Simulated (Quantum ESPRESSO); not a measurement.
## NdN under changes of volume

One of the cells (16.895 Å³/atom); the others are scaled copies at fixed shape and fractional positions:

```
Nd N
1.0
     0.00000    2.56600    2.56600
     2.56600    0.00000    2.56600
     2.56600    2.56600    0.00000
Nd N
1 1
Direct
  0.50000 0.50000 0.50000
  0.00000 0.00000 0.00000
```

| Item | Value |
| --- | --- |
| Program | Quantum ESPRESSO 7.5 |
| Functional | PBEsol |
| Potentials or basis | SSSP 1.3 efficiency PBE |
| Cutoff | 816 eV |
| Density cutoff | 6531 eV |
| k mesh | 9 × 9 × 9 |
| Occupations | fermi-dirac, width 0.05 eV |
| Spin | collinear spin, ferromagnetic start |
| Starting moments | [3.0, 0.0] μB |

```csv
volume (Å³/atom),energy over the lowest point (meV/atom),pressure (GPa)
15.882,0.00,-3.1
16.220,7.39,-5.3
16.558,18.76,-7.2
16.895,?,?
17.233,53.42,-10.8
17.571,76.38,-12.3
17.909,102.61,-13.8
```

**Question.** What does the run at 16.895 Å³/atom give?

**Answer.** Energy over the lowest point 34.13 meV/atom; pressure -9.1 GPa.

Worked out: A Birch-Murnaghan fit of order 3 (a polynomial in V^(-2/3)) to the other rows has its minimum at 15.49 Å³/atom, just outside them, with B0 = V·E''(V) = 98 GPa (rough, since the energies scatter). It gives 34.20 meV/atom at 16.895 Å³/atom, against the run's 34.13, and -dE/dV = -8.2 GPa, against -9.1.

Energies are extrapolated to zero smearing.

Caveats: the potentials were made for another functional, which shifts forces and pressure; the magnetic or orbital state may not be the lowest; without U or exact exchange the f levels are misplaced, which can close gaps and shift moments and volumes.

Time and hardware: 7 timed runs behind this (PBEsol single point; inputs of 2 atoms) needed 98 s to 2.1 min of wall time each (median 1.8 min), on 2 MPI ranks of Arm Neoverse V1. Launch command: `OMP_NUM_THREADS=1 mpirun -n 2 pw.x -nk 2 -in pw.in > pw.out`. The hosts were shared, so the times are rough.
